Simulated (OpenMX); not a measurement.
# CdS (Greenockite) (P6_3mc) in OpenMX: band structure with PBE

Aim: the band structure of CdS (Greenockite) with PBE.

All numbers are computed with OpenMX 3.8.5; they aren't measurements. Logs are shortened: lines on timing, memory, paths and dates and some standing lists are left out, and cuts for length are marked.

**What was measured.**

From “Isotope dependence of band-gap energy”, 2008, arxiv:0807.2152, for a bulk crystal of CdS: band gap 2.5809 ± 0.0002 eV.

How close the calculation comes is told below.

### 1 The crystal as given

The structure is hexagonal, space group P6_3mc (No. 186). The conventional cell has a = 4.150 Å, b = 4.150 Å, c = 6.737 Å, α = 90.00°, β = 90.00°, γ = 120.00°. Cd (site symmetry 3m) is surrounded by 4 S at 2.53 to 2.54 Å. S (site symmetry 3m) is surrounded by 4 Cd at 2.53 to 2.54 Å.

### 2 Band structure, PBE

CdS.dat

```
System.CurrrentDirectory             ./
System.Name                          CdS
DATA.PATH                            ./DFT_DATA13
level.of.stdout                      1
level.of.fileout                     0
Species.Number                       2
<Definition.of.Atomic.Species
  Cd  Cd7.0-s3p2d2f1         Cd_PBE13
  S   S7.0-s3p2d2f1          S_PBE13
Definition.of.Atomic.Species>

Atoms.Number                         4
Atoms.SpeciesAndCoordinates.Unit     FRAC
<Atoms.SpeciesAndCoordinates
    1  Cd    0.6666666667    0.3333333333    0.5000000000   6.000  6.000
    2  Cd    0.3333333333    0.6666666667    0.0000000000   6.000  6.000
    3  S     0.6666666667    0.3333333333    0.8750000000   3.000  3.000
    4  S     0.3333333333    0.6666666667    0.3750000000   3.000  3.000
Atoms.SpeciesAndCoordinates>

Atoms.UnitVectors.Unit               Ang
<Atoms.UnitVectors
     4.1500000000    0.0000000000    0.0000000000
    -2.0750000000    3.5940054257    0.0000000000
     0.0000000000    0.0000000000    6.7370000000
Atoms.UnitVectors>

scf.XcType                           GGA-PBE
scf.SpinPolarization                 off
scf.ElectronicTemperature            580.226
scf.energycutoff                     500.0
scf.maxIter                          100
scf.EigenvalueSolver                 band
scf.Kgrid                            7 7 5
scf.Mixing.Type                      rmm-diisk
scf.Init.Mixing.Weight               0.05
scf.Min.Mixing.Weight                0.001
scf.Max.Mixing.Weight                0.3
scf.Mixing.History                   25
scf.Mixing.StartPulay                8
scf.criterion                        1.0e-8
scf.stress.tensor                    on
MD.Type                              nomd
Band.dispersion                      on
Band.Nkpath                          9
<Band.kpath
   17   0.000000  0.000000  0.000000    0.500000  0.000000  0.000000  G M
   10   0.500000  0.000000  0.000000    0.333333  0.333333  0.000000  M K
   20   0.333333  0.333333  0.000000    0.000000  0.000000  0.000000  K G
    9   0.000000  0.000000  0.000000    0.000000  0.000000  0.500000  G A
   17   0.000000  0.000000  0.500000    0.500000  0.000000  0.500000  A L
   10   0.500000  0.000000  0.500000    0.333333  0.333333  0.500000  L H
   20   0.333333  0.333333  0.500000    0.000000  0.000000  0.500000  H A
    9   0.500000  0.000000  0.500000    0.500000  0.000000  0.000000  L M
    9   0.333333  0.333333  0.000000    0.333333  0.333333  0.500000  K H
Band.kpath>
```

Potentials or basis: OpenMX 2013 PBE set, Cd7.0-s3p2d2f1, S7.0-s3p2d2f1, grid cutoff 500 Ry.

Launch:

```console
> openmx CdS.dat -nt 1 > CdS.std
```

CdS.out:

```text
Required cutoff energy (Ryd) for 3D-grids = 500.0000
      Used cutoff energy (Ryd) for 3D-grids = 492.9775, 492.9775, 493.2351
  Num. of grids of a-, b-, and c-axes = 48, 48, 90

  Num.Grid1.    48
  Num.Grid2.    48
  Num.Grid3.    90

  Cell_Volume =    678.093965930882 (Bohr^3)
  GridVol     =      0.003270129080 (Bohr^3)
  Cell vectors (bohr) of the grid cell (gtv)
    gtv_a =  0.163382559429,  0.000000000000,  0.000000000000
    gtv_b = -0.081691279715,  0.141493447001,  0.000000000000
    gtv_c =  0.000000000000,  0.000000000000,  0.141456488723
    |gtv_a| =  0.163382559429
    |gtv_b| =  0.163382559429
    |gtv_c| =  0.141456488723

***********************************************************

***********************************************************
                  SCF history at MD= 1
***********************************************************

   SCF=   1  NormRD=  1.000000000000  Uele= -14.775083432917
   SCF=   2  NormRD=  1.545241764540  Uele= -14.829661913901
   SCF=   3  NormRD=  1.505692536255  Uele= -14.840662072217
   SCF=   4  NormRD=  0.788054361299  Uele= -15.056525482829
   SCF=   5  NormRD=  0.479405394626  Uele= -15.147115408143
   SCF=   6  NormRD=  0.328630191594  Uele= -15.184566563462
   SCF=   7  NormRD=  0.235608103838  Uele= -15.201294289666
   SCF=   8  NormRD=  0.170743123678  Uele= -15.209606582650
   SCF=   9  NormRD=  0.012547996751  Uele= -15.220283170715
   SCF=  10  NormRD=  0.002865767593  Uele= -15.223339656745
   SCF=  11  NormRD=  0.001024577253  Uele= -15.221120838268
   SCF=  12  NormRD=  0.000069603734  Uele= -15.221345487407
   SCF=  13  NormRD=  0.000008709078  Uele= -15.221332933749
   SCF=  14  NormRD=  0.000003408257  Uele= -15.221330898574
   SCF=  15  NormRD=  0.000000711067  Uele= -15.221330906120

***********************************************************
        Total energy (Hartree) at MD = 1
***********************************************************

  Uele.        -15.221330906120

  Ukin.         86.260024696443
  UH0.       -1208.274591766502
  UH1.           0.030072504608
  Una.         -71.558002039941
  Unl.          -2.781509746913
  Uxc0.        -18.051962500398
  Uxc1.        -18.051962500398
  Ucore.      1104.671563685945
  Uhub.          0.000000000000
  Ucs.           0.000000000000
  Uzs.           0.000000000000
  Uzo.           0.000000000000
  Uef.           0.000000000000
  UvdW           0.000000000000
  Utot.       -127.756367667155

  Note:
[... 19 lines left out ...]
  (see also PRB 72, 045121(2005) for the energy contributions)

  Chemical potential (Hartree)      -0.176229134668

***********************************************************
           Eigenvalues (Hartree) of SCF KS-eq.
***********************************************************

   Chemical Potential (Hatree) =  -0.17622913466766
   Number of States            =  36.00000000000001
   Eigenvalues
              Up-spin           Down-spin

   kloop=0
   k1=  -0.42857 k2=  -0.42857 k3=  -0.40000

    1   -0.63523309632817  -0.63523309632817
    2   -0.63410836759907  -0.63410836759907
    3   -0.47704377040904  -0.47704377040904
    4   -0.47549420860994  -0.47549420860994
    5   -0.47543306420396  -0.47543306420396
    6   -0.47300526352650  -0.47300526352650
[... 16 lines left out ...]
   23    0.04898493158360   0.04898493158360
   24    0.07897881206019   0.07897881206019
   [... 80 higher levels ...]

   kloop=1
   k1=  -0.42857 k2=  -0.42857 k3=  -0.20000

    1   -0.63639499236724  -0.63639499236724
    2   -0.63342786000245  -0.63342786000245
    3   -0.47802401480732  -0.47802401480732
    4   -0.47690268733580  -0.47690268733580
    5   -0.47272837591199  -0.47272837591199
    6   -0.47122988186404  -0.47122988186404
[... 16 lines left out ...]
   23    0.04824226532743   0.04824226532743
   24    0.09613412560492   0.09613412560492
   [... 80 higher levels ...]

   [... 120 further k-points ...]

   kloop=122
   k1=   0.00000 k2=  -0.00000 k3=   0.00000

    1   -0.65206721457324  -0.65206721457324
    2   -0.63702430496646  -0.63702430496646
    3   -0.48213230602598  -0.48213230602598
    4   -0.48166717223919  -0.48166717223919
    5   -0.48130360744936  -0.48130360744936
    6   -0.47856588725766  -0.47856588725766
[... 16 lines left out ...]
   23    0.04849032638951   0.04849032638951
   24    0.07795113989492   0.07795113989492
   [... 80 higher levels ...]

***********************************************************
                   Mulliken populations
***********************************************************

  Total spin moment (muB)   0.000000000

                    Up spin      Down spin     Sum           Diff
      1   Cd      5.858059530  5.858059530  11.716119059   0.000000000
      2   Cd      5.858059530  5.858059530  11.716119059   0.000000000
      3    S      3.141940470  3.141940470   6.283880941   0.000000000
      4    S      3.141940470  3.141940470   6.283880941   0.000000000

 Sum of MulP: up   =    18.00000 down          =    18.00000
              total=    36.00000 ideal(neutral)=    36.00000

  Decomposed Mulliken populations

    1   Cd          Up spin      Down spin     Sum           Diff
            multiple
  s           0    0.430137510  0.430137510   0.860275019   0.000000000
   sum over m      0.430137510  0.430137510   0.860275019   0.000000000
  s           1    0.001314962  0.001314962   0.002629923   0.000000000
   sum over m      0.001314962  0.001314962   0.002629923   0.000000000
  s           2   -0.004652941 -0.004652941  -0.009305883   0.000000000
   sum over m     -0.004652941 -0.004652941  -0.009305883   0.000000000
   sum over m+mul  0.426799530  0.426799530   0.853599060   0.000000000
  px          0    0.119969463  0.119969463   0.239938926   0.000000000
  py          0    0.120050802  0.120050802   0.240101605   0.000000000
  pz          0    0.118243985  0.118243985   0.236487969   0.000000000
   sum over m      0.358264250  0.358264250   0.716528500   0.000000000
  px          1   -0.005644790 -0.005644790  -0.011289580   0.000000000
  py          1   -0.005642352 -0.005642352  -0.011284704   0.000000000
  pz          1   -0.008295251 -0.008295251  -0.016590501   0.000000000
   sum over m     -0.019582392 -0.019582392  -0.039164785   0.000000000
   sum over m+mul  0.338681858  0.338681858   0.677363716   0.000000000
  d3z^2-r^2   0    0.991424406  0.991424406   1.982848813   0.000000000
  dx^2-y^2    0    0.992402237  0.992402237   1.984804473   0.000000000
  dxy         0    0.992443095  0.992443095   1.984886190   0.000000000
  dxz         0    0.992937311  0.992937311   1.985874622   0.000000000
  dyz         0    0.992934814  0.992934814   1.985869628   0.000000000
   sum over m      4.962141863  4.962141863   9.924283727   0.000000000
  d3z^2-r^2   1    0.020099379  0.020099379   0.040198758   0.000000000
  dx^2-y^2    1    0.017950440  0.017950440   0.035900880   0.000000000
  dxy         1    0.018028502  0.018028502   0.036057003   0.000000000
  dxz         1    0.016221214  0.016221214   0.032442428   0.000000000
  dyz         1    0.016231430  0.016231430   0.032462860   0.000000000
   sum over m      0.088530965  0.088530965   0.177061930   0.000000000
   sum over m+mul  5.050672828  5.050672828  10.101345657   0.000000000
  f5z^2-3r^2  0    0.002631010  0.002631010   0.005262019   0.000000000
  f5xz^2-xr^2 0    0.006398426  0.006398426   0.012796853   0.000000000
  f5yz^2-yr^2 0    0.006401846  0.006401846   0.012803692   0.000000000
  fzx^2-zy^2  0    0.006749198  0.006749198   0.013498396   0.000000000
  fxyz        0    0.006751941  0.006751941   0.013503883   0.000000000
  fx^3-3*xy^2 0    0.007404297  0.007404297   0.014808594   0.000000000
  f3yx^2-y^3  0    0.005568595  0.005568595   0.011137190   0.000000000
   sum over m      0.041905313  0.041905313   0.083810627   0.000000000
   sum over m+mul  0.041905313  0.041905313   0.083810627   0.000000000

    2   Cd          Up spin      Down spin     Sum           Diff
            multiple
  s           0    0.430137510  0.430137510   0.860275019   0.000000000
   sum over m      0.430137510  0.430137510   0.860275019   0.000000000
  s           1    0.001314962  0.001314962   0.002629923   0.000000000
   sum over m      0.001314962  0.001314962   0.002629923   0.000000000
  s           2   -0.004652941 -0.004652941  -0.009305883   0.000000000
   sum over m     -0.004652941 -0.004652941  -0.009305883   0.000000000
   sum over m+mul  0.426799530  0.426799530   0.853599060   0.000000000
  px          0    0.119969463  0.119969463   0.239938926   0.000000000
  py          0    0.120050802  0.120050802   0.240101605   0.000000000
  pz          0    0.118243985  0.118243985   0.236487969   0.000000000
   sum over m      0.358264250  0.358264250   0.716528500   0.000000000
  px          1   -0.005644790 -0.005644790  -0.011289580   0.000000000
  py          1   -0.005642352 -0.005642352  -0.011284703   0.000000000
[... 67 lines left out ...]
    4    S          Up spin      Down spin     Sum           Diff
            multiple
  s           0    0.923822723  0.923822723   1.847645447   0.000000000
   sum over m      0.923822723  0.923822723   1.847645447   0.000000000
  s           1   -0.008089178 -0.008089178  -0.016178356   0.000000000
   sum over m     -0.008089178 -0.008089178  -0.016178356   0.000000000
  s           2    0.000041340  0.000041340   0.000082680   0.000000000
   sum over m      0.000041340  0.000041340   0.000082680   0.000000000
   sum over m+mul  0.915774886  0.915774886   1.831549771   0.000000000
  px          0    0.747799606  0.747799606   1.495599212   0.000000000
  py          0    0.747790186  0.747790186   1.495580372   0.000000000
  pz          0    0.747930195  0.747930195   1.495860391   0.000000000
   sum over m      2.243519987  2.243519987   4.487039975   0.000000000
  px          1   -0.009501476 -0.009501476  -0.019002951   0.000000000
  py          1   -0.009500993 -0.009500993  -0.019001986   0.000000000
  pz          1   -0.009005727 -0.009005727  -0.018011454   0.000000000
   sum over m     -0.028008195 -0.028008195  -0.056016390   0.000000000
   sum over m+mul  2.215511792  2.215511792   4.431023584   0.000000000
  d3z^2-r^2   0    0.010048530  0.010048530   0.020097060   0.000000000
  dx^2-y^2    0    0.008816404  0.008816404   0.017632808   0.000000000
  dxy         0    0.008818839  0.008818839   0.017637678   0.000000000
  dxz         0    0.008238012  0.008238012   0.016476023   0.000000000
  dyz         0    0.008242342  0.008242342   0.016484684   0.000000000
   sum over m      0.044164127  0.044164127   0.088328253   0.000000000
  d3z^2-r^2   1   -0.011394987 -0.011394987  -0.022789973   0.000000000
  dx^2-y^2    1   -0.007271768 -0.007271768  -0.014543537   0.000000000
  dxy         1   -0.007262535 -0.007262535  -0.014525070   0.000000000
  dxz         1   -0.004087710 -0.004087710  -0.008175420   0.000000000
  dyz         1   -0.004086867 -0.004086867  -0.008173734   0.000000000
   sum over m     -0.034103867 -0.034103867  -0.068207734   0.000000000
   sum over m+mul  0.010060260  0.010060260   0.020120520   0.000000000
  f5z^2-3r^2  0    0.002437639  0.002437639   0.004875278   0.000000000
  f5xz^2-xr^2 0   -0.001548521 -0.001548521  -0.003097041   0.000000000
  f5yz^2-yr^2 0   -0.001537729 -0.001537729  -0.003075459   0.000000000
  fzx^2-zy^2  0    0.000440232  0.000440232   0.000880463   0.000000000
  fxyz        0    0.000421998  0.000421998   0.000843996   0.000000000
  fx^3-3*xy^2 0   -0.002214395 -0.002214395  -0.004428790   0.000000000
  f3yx^2-y^3  0    0.002594310  0.002594310   0.005188619   0.000000000
   sum over m      0.000593533  0.000593533   0.001187066   0.000000000
   sum over m+mul  0.000593533  0.000593533   0.001187066   0.000000000

***********************************************************
       xyz-coordinates (Ang) and forces (Hartree/Bohr)
***********************************************************

<coordinates.forces
  4
    1    Cd     2.07500   1.19800   3.36850   0.000116761083 -0.000104279717 -0.001370044543
    2    Cd    -0.00000   2.39600   0.00000  -0.000116761281  0.000104279892 -0.001370044545
    3     S     2.07500   1.19800   5.89488   0.000154376670 -0.000125980430  0.001363873522
    4     S    -0.00000   2.39600   2.52637  -0.000154376473  0.000125980257  0.001363873523
coordinates.forces>

***********************************************************
       Fractional coordinates of the final structure
***********************************************************

     1     Cd     0.66666666670000   0.33333333330000   0.50000000000000
     2     Cd     0.33333333330000   0.66666666670000   0.00000000000000
     3      S     0.66666666670000   0.33333333330000   0.87500000000000
     4      S     0.33333333330000   0.66666666670000   0.37500000000000
```

Run time: 5.1 min. Hardware: 1 thread of Intel Xeon 6975P-C (Granite Rapids), shared host; peak memory 1.4 GiB.

What came out:

* Free energy: -3476.4279 eV
* Pressure: 2.3 GPa
* Largest force: 0.071 eV/Å
* Band gap on the k mesh: 1.27 eV, direct
* Band gap along the path: 1.27 eV, direct
* Mulliken charges: Cd +0.28; S -0.28 e

Forces in eV/Å, atoms in the order of the input:
```
Cd   0.006 -0.005 -0.070
Cd  -0.006  0.005 -0.070
S    0.008 -0.006  0.070
S   -0.008  0.006  0.070
```

Levels at the corners of the path, in eV from the valence-band top:
| point | band 16 | band 17 | band 18 | band 19 | band 20 | band 21 |
| --- | --- | --- | --- | --- | --- | --- |
| Γ | -0.04 | 0.00 | 0.00 | 1.27 | 2.84 | 6.45 |
| M | -1.87 | -1.30 | -0.74 | 3.74 | 3.93 | 5.18 |
| K | -1.85 | -1.85 | -1.61 | 4.70 | 5.11 | 5.11 |
| Γ | -0.04 | 0.00 | 0.00 | 1.27 | 2.84 | 6.45 |
| A | -0.40 | -0.40 | -0.40 | 2.91 | 2.91 | 6.28 |
| L | -1.34 | -1.32 | -1.32 | 3.52 | 3.52 | 5.43 |
| H | -2.41 | -1.12 | -1.12 | 4.42 | 4.42 | 6.18 |
| A|L | -0.40 | -0.40 | -0.40 | 2.91 | 2.91 | 6.28 |
| M|K | -1.87 | -1.30 | -0.74 | 3.74 | 3.93 | 5.18 |
| H | -2.41 | -1.12 | -1.12 | 4.42 | 4.42 | 6.18 |

Caveat: Mulliken charges move with the basis; the basis of atomic orbitals isn't converged, which shifts pressures, moduli and gaps.

### 3 Against experiment

Step 2. Measured gap of CdS: 2.5809 eV (quoted in “Isotope dependence of band-gap energy”, 2008, arxiv:0807.2152). This calculation gives 1.27 eV (-1.32 eV). So large a miss can be the level of theory's own, or it may mean another phase, state or a wrong row. Spin-orbit coupling on Cd is left out. The value is that of PBE in an atomic basis (OpenMX 2013 PBE set, Cd7.0-s3p2d2f1, S7.0-s3p2d2f1, grid cutoff 500 Ry), whose error adds to the functional's,, without temperature or zero-point motion. Semilocal functionals fall short of measured gaps as a rule.
